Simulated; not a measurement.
SrCo2P2:

```
CELL_PARAMETERS angstrom
-1.89700 1.89700 5.80500
1.89700 -1.89700 5.80500
1.89700 1.89700 -5.80500
ATOMIC_POSITIONS crystal
Sr 0.00000 0.00000 0.00000
Co 0.25000 0.75000 0.50000
Co 0.75000 0.25000 0.50000
P 0.64750 0.64750 0.00000
P 0.35250 0.35250 0.00000
```

```yaml
Program: an electronic-structure code
Task: relaxation of cell and atoms
Functional: BLYP
Dispersion: D4
Potentials_or_basis: built-in PAW
Cutoff: "420 eV (not typed: the program's choice for these potentials)"
k_mesh: 10 × 10 × 10
Occupations: fermi-dirac, width 0.05 eV
Spin: collinear spin, ferromagnetic start
Starting_moments: "[0.0, 2.0, 2.0, 0.0, 0.0] μB"
```

At the start: volume 16.71 Å³/atom.

Q: Where does the relaxation end?

A: It ends after 5 steps and the volume is 16.48 Å³/atom (-1.4 %); space group I4/mmm (No. 139, to 0.05 Å); moment 0.68 μB per cell.

The path:
```tsv
step	energy change (eV)	largest force (eV/Å)	volume (Å³)
1	0.0000	0.4378	83.56
2	-0.0156	0.2064	83.01
3	-0.0207	0.0091	82.26
4	-0.0207	0.0050	82.38
5	-0.0204	0.0051	82.38
```

Final structure:
```xyz
5
Lattice="-1.8819 1.8819 5.8150 1.8819 -1.8819 5.8150 1.8819 1.8819 -5.8150" Properties=species:S:1:pos:R:3 pbc="T T T"
Sr    0.0000    0.0000    0.0000
Co    1.8819    0.0000    2.9075
Co    0.0000    1.8819    2.9075
P     0.0000    0.0000    7.5521
P     0.0000    0.0000    4.0778
```

Caveat: the plane-wave basis is chosen anew once the cell has moved, so the energies of steps on either side of that aren't comparable; the PAW data sets come from PBE, with cores solved anew for the run's functional, which leaves a small shift of forces and pressure.

Timing: the BLYP+D4 cell relaxation behind this (5 atoms in its input) took 1.7 min of wall time on 2 threads of Intel Xeon Platinum 8375C (Ice Lake), with a peak memory of 0.76 GiB. The command was `dft run input.yaml --threads 2 --pin off --max-ram 5632MiB --backend cpu --events-out ev --progress --plain --runs-dir out`. The host was shared, and the program was a development build.
